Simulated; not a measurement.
# TaIn2Se2: reference runs

Aim: a first look at TaIn2Se2 with PBE, on the cell as given.

All numbers are computed with an electronic-structure code; they aren't measurements. Logs are shortened: lines on timing, memory, paths and dates and some standing lists are left out, and cuts for length are marked.

**1. The cell of the first run**

The cell holds a slab with vacuum, 5 atoms: a = 3.441 Å, b = 3.441 Å, c = 24.348 Å, α = 90.00°, β = 90.00°, γ = 120.00°.

**2. Single point, PBE (the (0 0 1) slab of TaInSe2, cut from the database cell, not relaxed)**

File input.yaml:

```yaml
crystal:
  lattice:
    - [3.4409792069, 0.0, 0.0]
    - [-1.7204896035, 2.979975407, 0.0]
    - [0.0, 0.0, 24.34789598]
  atoms:
    - { symbol: In, position: [0.33333333, 0.66666666, 0.30803483] }
    - { symbol: Se, position: [0.33333333, 0.66666666, 0.4320148478] }
    - { symbol: Ta, position: [0.66666667, 0.33333334, 0.5] }
    - { symbol: Se, position: [0.33333333, 0.66666666, 0.5679851522] }
    - { symbol: In, position: [0.33333333, 0.66666666, 0.69196517] }
hamiltonian:
  xc: pbe
  pseudopotentials: { kind: paw }
kpoints:
  mp_grid: { grid: [9, 9, 1] }
scf:
  occupations: { method: fermi_dirac, width: 0.05 }
output:
  forces: true
  eigenvalues: true
efield:
  axis: 3
  dipole_correction: true
  ramp_width: 0.04
```

Potentials or basis: built-in PAW.

Command:

```bash
> dft run input.yaml --threads 4 --pin off --max-ram 11264MiB --backend cpu --events-out ev --progress --plain --runs-dir out
```

The log of the run:

```text
Warning: RAYON_NUM_THREADS=4 ignored (pool sized by the plan → 4); use --threads N
Engine: dft, aarch64-unknown-linux-gnu
Pseudopotentials: kind: paw
Pseudopotential: In, paw, valence charge 13, recommended cutoff 420 eV (normal), In.paw
Pseudopotential: Se, paw, valence charge 16, recommended cutoff 420 eV (normal), Se.paw
Pseudopotential: Ta, paw, valence charge 13, recommended cutoff 420 eV (normal), Ta.paw
Functional definition: PBE
  parameter kappa = 0.804
  parameter beta = 0.06672455060314922
  exchange = pbe_x(kappa = kappa, mu = beta*pi^2/3)
  correlation = pbe_c(beta = beta)
Crystal: 5 atoms, lattice volume = 249.664 Å³
Basis set: ecut = 420 eV, 4857 PW (Γ), exchange–correlation on 48×48×360 points (8 copies of the dense FFT grid, shifted against one another)
Bands: 43, of which v1, the nominal top of the filled ones, is band 36 counted from 1 (35 counted from 0)
Symmetry: 6 space group operations
k-points: 12 of 81 (time reversal used)
Non-local potential: In, projectors of the file, l = 0: 2, l = 1: 2, l = 2: 2, l = 3: 2
Non-local potential: Se, projectors of the file, l = 0: 2, l = 1: 2, l = 2: 3, l = 3: 1
Non-local potential: Ta, projectors of the file, l = 0: 3, l = 1: 2, l = 2: 2, l = 3: 1
PAW form: soft (Blöchl's): semilocal exchange-correlation on the pseudo side does not see the compensation charge
PAW one-centre angular grid: In, 590 points (default); XC on 64 Gauss nodes
PAW one-centre angular grid: Se, 590 points (default); XC on 64 Gauss nodes
PAW one-centre angular grid: Ta, 590 points (default); XC on 64 Gauss nodes
Initial density: superposition of atomic densities (neutral atoms: chi_scale 0, normalization atom), corrected by the library's trained network
Initial wavefunctions: pseudopotential atomic-orbital guess
Functional: x = pbe(κ = 0.804, μ = 0.2195149727645171), c = pbe(β = 0.06672455060314922)
SCF iter   1: F=—  HF=-32068.418520 eV  |F-HF|=—  |Δ(HF+E_count)|=         —  Δρ=3.51e-3  dr2=5.57e-1  ethr=1.77e-3  p=0.000 e·Å  D=1.06e-13 V/Å  ΔV_dip=-0.00 eV  dr2_dipole=1.52e-11  V_vac-E_F(+/−)=3.48/3.48 eV  ⟨swp⟩=7.2  Hψ=1980  notcnv=0  defer=2
efield: sawtooth ramp at fractional position 0.9800 (placed from the atoms, in the widest stretch of the axis that holds none; the zero of the levels goes with the place), width 0.0400; the density the first Hamiltonian is built on has a dipole p = 0.000 e·Å; the dipole correction subtracts the counter field D = 1.06e-13 V/Å, which shifts the + side's vacuum level by -0.00 eV against the − side's; the planar-averaged density in the ramp window peaks in size at 4.3e-5 e/Å³
preconditioner: auto → LDOS  [metal: Δε(μ)=0.102 eV  Ē_g=12.154 eV  σ=0.050 eV  W_gap=0.46  n_scr=46 (ndim 8)  ℏωp=15.4 eV  f_vac=0.467  D(μ)=0.95/eV (n_scr^D=6)  β→1.0]
SCF iter   2: F=—  HF=-32068.528261 eV  |F-HF|=—  |Δ(HF+E_count)|=   1.10e-1  Δρ=6.28e-3  dr2=2.16e0  ethr=7.85e-4  p=0.000 e·Å  D=3.19e-5 V/Å  ΔV_dip=-0.00 eV  dr2_dipole=4.83e-7  V_vac-E_F(+/−)=3.94/3.94 eV  ⟨swp⟩=2.9  Hψ=729  notcnv=0  defer=18  recentre
SCF iter   3: F=—  HF=-32068.394005 eV  |F-HF|=—  |Δ(HF+E_count)|=   1.34e-1  Δρ=1.29e-3  dr2=4.88e-2  ethr=7.85e-4  p=0.000 e·Å  D=5.34e-6 V/Å  ΔV_dip=-0.00 eV  dr2_dipole=8.07e-10  V_vac-E_F(+/−)=3.49/3.49 eV  ⟨swp⟩=2.7  Hψ=720  notcnv=0  defer=10
SCF iter   4: F=—  HF=-32068.392780 eV  |F-HF|=—  |Δ(HF+E_count)|=   1.23e-3  Δρ=3.93e-4  dr2=1.12e-3  ethr=6.87e-5  p=0.000 e·Å  D=2.75e-6 V/Å  ΔV_dip=-0.00 eV  dr2_dipole=1.80e-9  V_vac-E_F(+/−)=3.45/3.45 eV  ⟨swp⟩=1.6  Hψ=590  notcnv=0  defer=15
SCF iter   5: F=—  HF=-32068.392651 eV  |F-HF|=—  |Δ(HF+E_count)|=   1.29e-4  Δρ=1.19e-4  dr2=8.49e-5  ethr=1.58e-6  p=0.000 e·Å  D=1.01e-6 V/Å  ΔV_dip=-0.00 eV  dr2_dipole=4.53e-10  V_vac-E_F(+/−)=3.44/3.44 eV  ⟨swp⟩=2.1  Hψ=675  notcnv=0  defer=15
SCF iter   6: F=—  HF=-32068.392759 eV  |F-HF|=—  |Δ(HF+E_count)|=   1.08e-4  Δρ=4.47e-5  dr2=8.62e-6  ethr=1.20e-7  p=-0.000 e·Å  D=-8.63e-7 V/Å  ΔV_dip=0.00 eV  dr2_dipole=3.21e-11  V_vac-E_F(+/−)=3.43/3.43 eV  ⟨swp⟩=2.1  Hψ=726  notcnv=0  defer=15
SCF iter   7: F=—  HF=-32068.392763 eV  |F-HF|=—  |Δ(HF+E_count)|=   3.70e-6  Δρ=1.56e-5  dr2=1.41e-6  ethr=1.21e-8  p=0.000 e·Å  D=4.86e-7 V/Å  ΔV_dip=-0.00 eV  dr2_dipole=1.01e-11  V_vac-E_F(+/−)=3.44/3.44 eV  ⟨swp⟩=2.0  Hψ=612  notcnv=0  defer=15
SCF iter   8: F=-32068.392763 eV  HF=-32068.392763 eV  |F-HF|=2.32e-8  |Δ(HF+E_count)|=   5.16e-7  Δρ=4.83e-6  dr2=7.55e-8  ethr=1.41e-10  p=-0.000 e·Å  D=-2.01e-7 V/Å  ΔV_dip=0.00 eV  dr2_dipole=4.51e-13  V_vac-E_F(+/−)=3.44/3.44 eV  ⟨swp⟩=9.4  Hψ=2552  notcnv=0
SCF 1 converged in 8 iterations: F = -32068.392763 eV  dr2 = 7.55e-8
SCF converged after 8 iterations
Free energy (F): -32068.392763 eV
Harris-Foulkes:  -32068.392763 eV  (|F-HF|=2.32e-8)
Internal energy: -32068.380495 eV  (E = F + TS)
E sigma→0 (E₀):  -32068.386629 eV
Entropy (-TS):   -0.012268 eV (-2.454 meV/atom)
Fermi energy:    3.481205 eV
Dipole field:    D = 0.000001 V/Å  (p = 0.000001 e·Å, saw-weighted, corrected)
Work function:   Φ+ = 3.4361 eV   Φ− = 3.4362 eV
Levels:          The Fermi level and band energies are counted from a zero that moves with the ramp; work functions are not
--- Per-component energies (eV) ---
  E_band       = -1463.920976
  E_kinetic    = 1084.536158
  E_local      = -65953.172991  (includes V_loc(G=0)·N_el)
  E_nonlocal   = -445.315278
  E_hartree    = 32360.298523
  E_xc         = -858.745668
  E_vxc        = -599.969709  (∫ρ·V_xc dr)
  E_paw        = -20521.991887  (= ΣΔE_a)
  E_vpaw       = -270.548565  (= ΣTr[D̂ρ^β])
  E_aug_tail   = -0.000943  (compensation charges beyond the density's cutoff)
  E_efield     = 0.000000  (sawtooth field / dipole correction)
  E_vefield    = 0.000000  (∫n·V_field dr)
  E_ewald      = 22266.011591
  E_smearing   = -0.012268  (= −TS)
  E_closure    = -0.000000  (closes the sum)
  Σ components = -32068.392763   (vs F -32068.392763, Δ=0.00e0)
--- Forces (eV/Å), atoms counted from 1 ---
  atom   1  In     0.00000000     0.00000000     0.19660034
  atom   2  Se     0.00000000    -0.00000000    -0.47622429
  atom   3  Ta    -0.00000000     0.00000000    -0.00000019
  atom   4  Se    -0.00000000    -0.00000000     0.47622563
  atom   5  In    -0.00000000    -0.00000000    -0.19660061
  max |Σ_I F_I| component: 8.88e-7 eV/Å
--- Band table (eV; the first three rows and the last of 12) ---
  k-point 0: bands = ["-64.6825", "-44.3522", "-44.3505", "-44.3505", "-44.3499", "-44.3494", "-44.3494", "-44.3286", "-44.3286", "-44.3285", "-44.3285", "-31.2113", "-31.1346", "-31.1346", "-11.4230", "-11.2849", "-11.1578", "-11.1578", "-11.1578", "-11.1578", "-11.1239", "-11.0643", "-11.0643", "-11.0642", "-11.0642", "-10.1137", "-4.0805", "-3.6509", "-2.2560", "0.5641", "1.0788", "1.0788", "2.1057", "2.1057", "2.6505", "4.4057", "4.7469", "6.2774", "6.2774", "6.3377", "6.3377", "6.6470", "7.1195"]
  k-point 1: bands = ["-64.6815", "-44.3521", "-44.3505", "-44.3505", "-44.3497", "-44.3495", "-44.3494", "-44.3286", "-44.3285", "-44.3284", "-44.3282", "-31.2058", "-31.1606", "-31.1405", "-11.3499", "-11.2685", "-11.1637", "-11.1623", "-11.1323", "-11.1323", "-11.0812", "-11.0792", "-11.0675", "-11.0675", "-11.0247", "-10.0431", "-3.8729", "-3.4537", "-2.0525", "0.4885", "0.5042", "1.2027", "1.7963", "1.8260", "2.8073", "4.4814", "4.4844", "6.1719", "6.1777", "6.1999", "6.5981", "6.9497", "7.3561"]
  k-point 2: bands = ["-64.6790", "-44.3518", "-44.3506", "-44.3504", "-44.3500", "-44.3494", "-44.3493", "-44.3285", "-44.3285", "-44.3276", "-44.3275", "-31.2258", "-31.1918", "-31.1554", "-11.2634", "-11.2457", "-11.1640", "-11.1563", "-11.1166", "-11.1163", "-11.0758", "-11.0758", "-11.0670", "-11.0670", "-10.6697", "-9.8530", "-3.2735", "-2.8657", "-1.5072", "-0.6391", "0.0722", "1.2618", "1.2645", "1.4995", "2.9455", "4.1501", "4.7179", "6.0119", "6.3135", "6.5220", "7.2021", "7.4814", "7.5975"]
  k-point 11: bands = ["-64.6728", "-44.3513", "-44.3509", "-44.3508", "-44.3499", "-44.3499", "-44.3485", "-44.3273", "-44.3271", "-44.3271", "-44.3270", "-31.3014", "-31.2702", "-31.1579", "-11.1492", "-11.1492", "-11.1492", "-11.1492", "-11.1220", "-11.1214", "-11.0655", "-11.0655", "-11.0654", "-11.0654", "-9.4686", "-9.2930", "-1.7226", "-1.7154", "-1.1634", "-0.9154", "-0.1447", "0.0055", "1.5275", "2.0418", "3.3232", "3.4294", "3.4885", "3.5908", "4.0331", "5.3858", "6.4712", "6.7204", "7.2295"]
```

Wall time 3.2 s (4 threads of Arm Neoverse V1, shared host); peak memory 0.6 GiB.

Results:

| Property | Result |
| --- | --- |
| Free energy | -32068.3928 eV |
| Largest force | 0.476 eV/Å |
| Band gap on the k mesh | none (metal or under the smearing width) |
| Work function of the upper face | 3.44 eV |
| Work function of the lower face | 3.44 eV |
| Dipole across the slab | 0.000 e·Å |

Forces in eV/Å, atoms in the order of the input:
```
In   0.000  0.000  0.197
Se   0.000  0.000 -0.476
Ta   0.000  0.000  0.000
Se   0.000  0.000  0.476
In   0.000  0.000 -0.197
```
